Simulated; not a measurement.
# TaAl3: response to strain

Aim: deform TaAl3 (equal xx and yy strain of -1 %) and compute stress, forces and field gradients with LAPW, PAW and all-electron datasets made for the crystal.

Computed with an electronic-structure code (DFT LDA, scalar-relativistic, unless a step's input says otherwise).

## Step 1: Starting point

The structure is tetragonal, space group I4/mmm (No. 139). Conventional cell: a = 3.841 Å, b = 3.841 Å, c = 8.540 Å, α = 90.00°, β = 90.00°, γ = 90.00°. Ta (site symmetry 4/mmm) has 12 Al at 2.72 to 2.87 Å in its first shell of neighbours. Around Al (site symmetry 4/mmm) lie 4 Ta at 2.72 Å and 8 Al at 2.87 Å. Al (site symmetry -4m2) is surrounded by 8 Al at 2.72 to 2.87 Å and 4 Ta at 2.87 Å.

As a file:

```cif
data_structure
_symmetry_space_group_name_H-M 'I4/mmm'
_symmetry_Int_Tables_number 139
_cell_length_a 3.8412
_cell_length_b 3.8412
_cell_length_c 8.5402
_cell_angle_alpha 90.000
_cell_angle_beta 90.000
_cell_angle_gamma 90.000
_cell_volume 126.01
loop_
_atom_site_label
_atom_site_type_symbol
_atom_site_symmetry_multiplicity
_atom_site_Wyckoff_symbol
_atom_site_fract_x
_atom_site_fract_y
_atom_site_fract_z
_atom_site_occupancy
Ta1 Ta 2 b 0.50000 0.50000 0.00000 1
Al1 Al 2 a 0.00000 0.00000 0.00000 1
Al2 Al 4 d 0.00000 0.50000 0.25000 1
```

The file gives the conventional cell by its symmetry; the runs use the cell typed in the input.

Atoms are numbered in the order of the input: Ta1, Al2, Al3, Al4.

## Step 2: The deformed structure

Space group I4/mmm before, I4/mmm after.

## Step 3: All-electron LAPW

Contents of input.yaml:

```yaml
crystal:
  lattice:
    - [-1.901394, 1.901394, 4.2701]
    - [1.901394, -1.901394, 4.2701]
    - [1.901394, 1.901394, -4.2701]
  atoms:
    - { symbol: Ta, position: [0.5, 0.5, 0.0] }
    - { symbol: Al, position: [0.0, 0.0, 0.0] }
    - { symbol: Al, position: [0.75, 0.25, 0.5] }
    - { symbol: Al, position: [0.25, 0.75, 0.5] }
kpoints:
  mp_grid: { grid: [15, 15, 15] }
  band_path:
    path:
      - [0.0, 0.0, 0.0]
      - [0.0, 0.0, 0.5]
      - [0.25, 0.25, 0.25]
      - [0.0, 0.5, 0.0]
      - [0.0, 0.0, 0.0]
      - [0.5, 0.5, -0.5]
      - [0.2995687715, 0.7004312285, -0.2995687715]
      - [-0.2995687715, 0.2995687715, 0.2995687715]
      - [0.0, 0.0, 0.0]
    npoints: 5
scf:
  occupations: { method: fermi_dirac, width: 0.05 }
hamiltonian:
  xc: lda
  pseudopotentials: { kind: all_electron, lapw: { basis_error: 0.001 } }
output:
  forces: true
  stress: true
  eigenvalues: true
```

On the command line:

```
$ dft run input.yaml --threads 1 --pin off --max-ram 4096MiB --backend cpu --events-out ev --progress --plain --runs-dir out
```

The program printed:

```text
LAPW: plane waves up to 7.792 Å⁻¹, error target 1.0e-3 eV per atom; small_component_spin mean_spin; Al in spheres of 1.187 Å, 11 of its electrons in bands, Dirac shells []; Ta in spheres of 1.502 Å, 37 of its electrons in bands, Dirac shells []
Engine: dft
Pseudopotentials: kind: all_electron
Pseudopotential: Ta, LAPW, valence charge 37, Koelling and Harmon's equation, gaussian nucleus
Pseudopotential: Al, LAPW, valence charge 11, Koelling and Harmon's equation, gaussian nucleus
Functional definition: SPW92
  exchange = slater_x
  correlation = pw_c
Crystal: 4 atoms, lattice volume = 61.751 Å³
Basis set: ecut = 231.33760376908876 eV, 495 PW (Γ), FFT grids on a1+a3, a2+a3, a3, exchange–correlation at level 2
Bands: 42, of which v1, the nominal top of the filled ones, is band 35 counted from 1 (34 counted from 0)
Symmetry: 16 space group operations
Space group: I4/mmm (ITA 139), of the structure as read, at distance tolerance 4.0e-5 Å
k-points: 288 of 3375
Non-local potential: Ta, projectors of the file, none
Non-local potential: Al, projectors of the file, none
Initial density: superposition of atomic densities (chi_scale 0.1, normalization cell, long waves kept (reshape's long-wave potential 0.00 eV rms))
Initial wavefunctions: plane waves of lowest kinetic energy (no species holds an atomic orbital)
Functional: x = slater, c = lda
iter 1 solved again at ethr=5.31e-4 eV; its pass at ethr=1.00e-1 eV (dr2=3.72e-1 eV) is discarded
SCF iter   1: F=—  HF=-444070.126581 eV  |F-HF|=—  |Δ(HF+E_count)|=         —  Δρ=2.43e-2  dr2=3.73e-1  ethr=5.31e-4  ⟨swp⟩=2.2  Hψ=79346  notcnv=0
preconditioner: auto → Kerker (q_TF=auto, 2.786 Å⁻¹)  [metal: Δε(μ)=0.035 eV  Ē_g=14.859 eV  σ=0.050 eV  W_gap=0.17  n_scr=30 (ndim 8)  ℏωp=25.0 eV  f_vac=0.000  D(μ)=0.59/eV (n_scr^D=0)]
SCF iter   2: F=—  HF=-444069.973838 eV  |F-HF|=—  |Δ(HF+E_count)|=   1.53e-1  Δρ=1.74e-2  dr2=2.99e-1  ethr=5.31e-4  ⟨swp⟩=2.0  Hψ=36275  notcnv=0
SCF iter   3: F=—  HF=-444069.903132 eV  |F-HF|=—  |Δ(HF+E_count)|=   7.07e-2  Δρ=9.28e-3  dr2=5.82e-2  ethr=4.27e-4  ⟨swp⟩=2.0  Hψ=36157  notcnv=0
SCF iter   4: F=—  HF=-444069.872980 eV  |F-HF|=—  |Δ(HF+E_count)|=   3.02e-2  Δρ=3.49e-3  dr2=1.02e-2  ethr=8.31e-5  ⟨swp⟩=2.0  Hψ=34357  notcnv=0
iter 5 solved again at ethr=9.23e-7 eV; its pass at ethr=1.46e-5 eV (dr2=6.46e-4 eV) is discarded
SCF iter   5: F=—  HF=-444069.873312 eV  |F-HF|=—  |Δ(HF+E_count)|=         —  Δρ=7.63e-4  dr2=6.45e-4  ethr=9.23e-7  ⟨swp⟩=2.0  Hψ=59187  notcnv=0
the basis was enlarged: its passes take 237.4 KiB over the memory plan, 1 of 1 planned eigensolver slots
SCF iter   6: F=—  HF=-444069.871596 eV  |F-HF|=—  |Δ(HF+E_count)|=   1.72e-3  Δρ=3.20e-4  dr2=4.86e-5  ethr=9.21e-7  ⟨swp⟩=2.0  Hψ=34329  notcnv=0
SCF iter   7: F=—  HF=-444069.871585 eV  |F-HF|=—  |Δ(HF+E_count)|=   1.12e-5  Δρ=1.40e-4  dr2=1.13e-5  ethr=6.94e-8  ⟨swp⟩=2.0  Hψ=34329  notcnv=0
SCF iter   8: F=—  HF=-444069.871584 eV  |F-HF|=—  |Δ(HF+E_count)|=   7.84e-7  Δρ=3.49e-5  dr2=1.29e-6  ethr=1.61e-8  ⟨swp⟩=2.0  Hψ=34330  notcnv=0
SCF iter   9: F=—  HF=-444069.871584 eV  |F-HF|=—  |Δ(HF+E_count)|=   3.77e-7  Δρ=1.04e-5  dr2=1.04e-7  ethr=1.84e-9  ⟨swp⟩=2.0  Hψ=34329  notcnv=0
SCF iter  10: F=-444069.871584 eV  HF=-444069.871584 eV  |F-HF|=2.79e-9  |Δ(HF+E_count)|=   1.72e-8  Δρ=2.51e-6  dr2=6.18e-9  ethr=1.48e-10  ⟨swp⟩=2.0  Hψ=34329  notcnv=0
SCF 1 converged in 10 iterations: F = -444069.871584 eV  dr2 = 6.18e-9
NSCF: frozen V_eff on 41 k-points
SCF converged after 10 iterations
Free energy (F): -444069.871584 eV
Harris-Foulkes:  -444069.871584 eV  (|F-HF|=2.79e-9)
Internal energy: -444069.865897 eV  (E = F + TS)
E sigma→0 (E₀):  -444069.868741 eV
Entropy (-TS):   -0.005686 eV (-1.422 meV/atom)
Fermi energy:    15.122246 eV
--- Per-component energies (eV) ---
  E_band       = -3543.691778
  E_kinetic    = 493297.594252
  E_xc         = -9820.221759
  E_electrostatic = -927547.238391  (all electrons and nuclei)
  E_smearing   = -0.005686  (= −TS)
  E_closure    = 0.000000  (closes the sum)
  E_atoms      = -444045.204840  (free atoms, spherical and without spin; not in F)
  Σ components = -444069.871584   (vs F -444069.871584, Δ=0.00e0)
  Basis errors (estimates in eV, not in F): energy 3.4e-4 per atom: plane waves 3.0e-4 (1.6e-4 summed), levels above the bands 1.3e-52, relativity 4.0e-9, radial functions 4.2e-5, core shells 3.2e-7; eigenvalues (radial functions only) 1.2e-6; not estimated: angular momenta, meshes, grids; target (lapw.basis_error) 1.0e-3; muffin-tin radii Al 1.187 Å, Ta 1.502 Å
--- Forces (eV/Å), atoms counted from 1 ---
  atom   1  Ta     0.00000000     0.00000000     0.00000000
  atom   2  Al     0.00000000     0.00000000     0.00000000
  atom   3  Al    -0.00000000    -0.00000000    -0.00000000
  atom   4  Al     0.00000000     0.00000000     0.00000000
  max |Σ_I F_I| component: 4.14e-30 eV/Å
--- Stress (GPa, compression-positive) ---
       -1.488326       0.000000       0.000000
        0.000000      -1.488326      -0.000000
        0.000000      -0.000000      -3.740916
  P = ⅓ Tr σ = -2.2392 GPa (-22.392 kbar)
--- Band table (eV; the first three rows and the last of 288) ---
  k-point 0: bands = ["-201.0927", "-201.0516", "-201.0436", "-201.0341", "-201.0341", "-87.1126", "-87.0124", "-87.0075", "-52.4481", "-49.3600", "-49.2881", "-49.2881", "-49.2268", "-49.2268", "-49.2036", "-49.2036", "-49.1926", "-49.1885", "-19.0698", "-19.0698", "-18.9042", "-4.3819", "-4.3819", "-4.3486", "-4.3236", "-4.3212", "-4.3212", "-4.3140", "4.1064", "10.9611", "12.0617", "12.2075", "12.8893", "12.8893", "15.2870", "16.5361", "16.5361", "16.9146", "17.1644", "19.4813", "20.0714", "20.0714"]
  k-point 1: bands = ["-201.0927", "-201.0516", "-201.0436", "-201.0341", "-201.0341", "-87.1126", "-87.0123", "-87.0076", "-52.4481", "-49.3600", "-49.2882", "-49.2881", "-49.2269", "-49.2257", "-49.2047", "-49.2035", "-49.1925", "-49.1886", "-19.0723", "-19.0719", "-18.9039", "-4.3820", "-4.3820", "-4.3484", "-4.3235", "-4.3213", "-4.3213", "-4.3140", "4.2103", "11.0573", "11.8346", "12.1806", "12.6027", "13.1312", "14.7175", "16.6593", "16.7003", "17.0592", "17.3166", "19.6192", "20.0960", "20.3538"]
  k-point 2: bands = ["-201.0927", "-201.0516", "-201.0436", "-201.0341", "-201.0341", "-87.1126", "-87.0120", "-87.0079", "-52.4479", "-49.3600", "-49.2882", "-49.2880", "-49.2272", "-49.2227", "-49.2078", "-49.2033", "-49.1923", "-49.1889", "-19.0792", "-19.0776", "-18.9029", "-4.3821", "-4.3820", "-4.3480", "-4.3232", "-4.3216", "-4.3214", "-4.3142", "4.5180", "11.3346", "11.4824", "11.9780", "12.1200", "13.4753", "13.6623", "16.8385", "16.9158", "16.9716", "18.2334", "19.5972", "20.2213", "20.8818"]
  k-point 287: bands = ["-201.0927", "-201.0516", "-201.0436", "-201.0341", "-201.0341", "-87.1126", "-87.0123", "-87.0075", "-52.4482", "-49.3596", "-49.2883", "-49.2883", "-49.2263", "-49.2263", "-49.2039", "-49.2039", "-49.1928", "-49.1886", "-19.0726", "-19.0701", "-18.9098", "-4.3821", "-4.3819", "-4.3482", "-4.3232", "-4.3216", "-4.3215", "-4.3142", "6.2408", "6.4253", "11.5468", "13.2396", "13.7650", "14.4172", "14.9861", "15.0801", "15.5407", "18.1498", "20.2851", "20.4851", "20.7021", "20.8929"]
```

Run time: 52 s. Hardware: 1 thread of AMD EPYC 9R45 (Zen 5), shared host; peak memory 1.4 GiB.

In short: pressure -2.24 GPa; no gap.

## Step 4: PAW on the default files

Contents of input.yaml:

```yaml
crystal:
  lattice:
    - [-1.901394, 1.901394, 4.2701]
    - [1.901394, -1.901394, 4.2701]
    - [1.901394, 1.901394, -4.2701]
  atoms:
    - { symbol: Ta, position: [0.5, 0.5, 0.0] }
    - { symbol: Al, position: [0.0, 0.0, 0.0] }
    - { symbol: Al, position: [0.75, 0.25, 0.5] }
    - { symbol: Al, position: [0.25, 0.75, 0.5] }
kpoints:
  mp_grid: { grid: [15, 15, 15] }
scf:
  occupations: { method: fermi_dirac, width: 0.05 }
hamiltonian:
  xc: lda
  pseudopotentials: { kind: paw }
output:
  forces: true
  stress: true
  eigenvalues: true
  efg: { contact_densities: true }
```

On the command line:

```
$ dft run input.yaml --threads 1 --pin off --max-ram 4096MiB --backend cpu --events-out ev --progress --plain --runs-dir out
```

The program printed:

```text
Ta: output.efg is read without spin–orbit coupling, which moves field gradients at and beside such atoms by some per cent and up to a factor of two; PAW files take it under magnetization.noncollinear and magnetization.spin_orbit
Engine: dft
Pseudopotentials: kind: paw
Pseudopotential: Ta, paw, valence charge 13, recommended cutoff 420 eV (normal)
Pseudopotential: Al, paw, valence charge 3, recommended cutoff 420 eV (normal)
Functional definition: SPW92
  exchange = slater_x
  correlation = pw_c
Crystal: 4 atoms, lattice volume = 61.751 Å³
Basis set: ecut = 420 eV, 1203 PW (Γ)
Bands: 15, of which v1, the nominal top of the filled ones, is band 11 counted from 1 (10 counted from 0)
Symmetry: 16 space group operations
Space group: I4/mmm (ITA 139), of the structure as read, at distance tolerance 4.0e-5 Å
k-points: 288 of 3375
Non-local potential: Ta, projectors of the file, l = 0: 3, l = 1: 2, l = 2: 2, l = 3: 1
Non-local potential: Al, projectors of the file, l = 0: 2, l = 1: 2, l = 2: 1
PAW form: soft (Blöchl's): semilocal exchange-correlation on the pseudo side does not see the compensation charge
PAW frozen core: Ta, regenerated for the run's functional, and the local potential with it (the file was generated under x = pbe(κ = 0.804, μ = 0.2195149727645171), c = pbe(β = 0.06672455060314922))
PAW frozen core: Al, regenerated for the run's functional, and the local potential with it (the file was generated under x = pbe(κ = 0.804, μ = 0.2195149727645171), c = pbe(β = 0.06672455060314922))
PAW one-centre angular grid: Ta, 590 points (default); XC on 64 Gauss nodes
PAW one-centre angular grid: Al, 110 points (default); XC on 64 Gauss nodes
Initial density: superposition of atomic densities (neutral atoms: chi_scale 0, normalization atom), corrected by the library's trained network
Initial wavefunctions: pseudopotential atomic-orbital guess
Functional: x = slater, c = lda
SCF iter   1: F=—  HF=-11222.567697 eV  |F-HF|=—  |Δ(HF+E_count)|=         —  Δρ=5.78e-3  dr2=3.76e-2  ethr=1.77e-3  ⟨swp⟩=5.9  Hψ=26352  notcnv=0
preconditioner: auto → Kerker (q_TF=auto, 2.297 Å⁻¹)  [metal: Δε(μ)=0.008 eV  Ē_g=6.146 eV  σ=0.050 eV  W_gap=0.04  n_scr=10 (ndim 8)  ℏωp=17.7 eV  f_vac=0.000  D(μ)=0.66/eV (n_scr^D=0)]
SCF iter   2: F=—  HF=-11222.560603 eV  |F-HF|=—  |Δ(HF+E_count)|=   7.09e-3  Δρ=2.55e-3  dr2=4.43e-3  ethr=1.71e-4  ⟨swp⟩=1.6  Hψ=6893  notcnv=0
SCF iter   3: F=—  HF=-11222.559578 eV  |F-HF|=—  |Δ(HF+E_count)|=   1.03e-3  Δρ=8.69e-4  dr2=4.47e-4  ethr=2.01e-5  ⟨swp⟩=1.9  Hψ=5105  notcnv=0
SCF iter   4: F=—  HF=-11222.559446 eV  |F-HF|=—  |Δ(HF+E_count)|=   1.32e-4  Δρ=1.23e-4  dr2=1.36e-5  ethr=2.03e-6  ⟨swp⟩=2.4  Hψ=6242  notcnv=0
SCF iter   5: F=—  HF=-11222.559441 eV  |F-HF|=—  |Δ(HF+E_count)|=   4.56e-6  Δρ=1.81e-5  dr2=2.60e-7  ethr=6.20e-8  ⟨swp⟩=2.1  Hψ=6013  notcnv=0
SCF iter   6: F=-11222.559441 eV  HF=-11222.559441 eV  |F-HF|=2.73e-10  |Δ(HF+E_count)|=   4.80e-8  Δρ=1.84e-6  dr2=1.67e-9  ethr=4.55e-10  ⟨swp⟩=5.0  Hψ=19246  notcnv=0
SCF 1 converged in 6 iterations: F = -11222.559441 eV  dr2 = 1.67e-9
SCF converged after 6 iterations
Free energy (F): -11222.559441 eV
Harris-Foulkes:  -11222.559441 eV  (|F-HF|=2.73e-10)
Internal energy: -11222.553735 eV  (E = F + TS)
E sigma→0 (E₀):  -11222.556588 eV
Entropy (-TS):   -0.005706 eV (-1.427 meV/atom)
Fermi energy:    11.819514 eV
--- Per-component energies (eV) ---
  E_band       = -136.245980
  E_kinetic    = 441.230408
  E_local      = -960.323692  (includes V_loc(G=0)·N_el)
  E_nonlocal   = 54.439943
  E_hartree    = 377.625980
  E_xc         = -337.421224
  E_vxc        = -295.242234  (∫ρ·V_xc dr)
  E_paw        = -9480.018918  (= ΣΔE_a)
  E_vpaw       = -131.602417  (= ΣTr[D̂ρ^β])
  E_aug_tail   = 0.000129  (compensation charges beyond the density's cutoff)
  E_ewald      = -1318.512414
  E_core_change = 0.426052  (= ΣΔE_core)
  E_smearing   = -0.005706  (= −TS)
  E_closure    = 0.000000  (closes the sum)
  Σ components = -11222.559441   (vs F -11222.559441, Δ=0.00e0)
--- Forces (eV/Å), atoms counted from 1 ---
  atom   1  Ta     0.00000000    -0.00000000     0.00000000
  atom   2  Al     0.00000000    -0.00000000    -0.00000000
  atom   3  Al    -0.00000000    -0.00000000    -0.00000000
  atom   4  Al     0.00000000     0.00000000     0.00000000
  max |Σ_I F_I| component: 3.47e-18 eV/Å
--- Stress (GPa, compression-positive) ---
       -1.340833       0.000000       0.000000
        0.000000      -1.340833       0.000000
        0.000000       0.000000      -3.627766
  P = ⅓ Tr σ = -2.1031 GPa (-21.031 kbar)
--- PAW observables at the nuclei: V_zz in 10²¹ V/m², potentials from the cell's mean, atoms counted from 1 ---
  atom   1  Ta V_zz =   -22.737778   η = 0.0000   by run symmetry: allowed
            electrostatic potential = -14491.709258 V   contact ρ = 8123634.584373 e/Å³
  atom   2  Al V_zz =    +4.428339   η = 0.0000   by run symmetry: allowed
            electrostatic potential = -1235.990895 V   contact ρ = 9987.156339 e/Å³
  atom   3  Al V_zz =    -0.886174   η = 0.0000   by run symmetry: allowed
            electrostatic potential = -1235.933069 V   contact ρ = 9984.015576 e/Å³
  atom   4  Al V_zz =    -0.886174   η = 0.0000   by run symmetry: allowed
            electrostatic potential = -1235.933069 V   contact ρ = 9984.015576 e/Å³
--- Band table (eV; the first three rows and the last of 288) ---
  k-point 0: bands = ["-55.7296", "-22.3552", "-22.3552", "-22.1825", "0.8089", "7.6593", "8.7614", "8.9033", "9.5904", "9.5904", "11.9808", "13.2304", "13.2304", "13.6179", "13.8482"]
  k-point 1: bands = ["-55.7295", "-22.3577", "-22.3573", "-22.1822", "0.9125", "7.7556", "8.5349", "8.8766", "9.3034", "9.8315", "11.4133", "13.3536", "13.3924", "13.7463", "14.0204"]
  k-point 2: bands = ["-55.7292", "-22.3644", "-22.3631", "-22.1812", "1.2198", "8.0329", "8.1831", "8.6781", "8.8164", "10.1745", "10.3598", "13.5287", "13.6088", "13.6660", "14.9386"]
  k-point 287: bands = ["-55.7295", "-22.3581", "-22.3555", "-22.1878", "2.9407", "3.1254", "8.2424", "9.9380", "10.4656", "11.1168", "11.6830", "11.7770", "12.2365", "14.8357", "16.9918"]
```

Run time: 5.2 s. Hardware: 1 thread of AMD EPYC 9R45 (Zen 5), shared host; peak memory 0.59 GiB.

In short: pressure -2.10 GPa; no gap; Vzz Ta1 -22.74 (η = 0.00), Al2 4.43 (η = 0.00), Al3 -0.89 (η = 0.00) (10²¹ V/m²).

(Continued in part 2 of 2.)
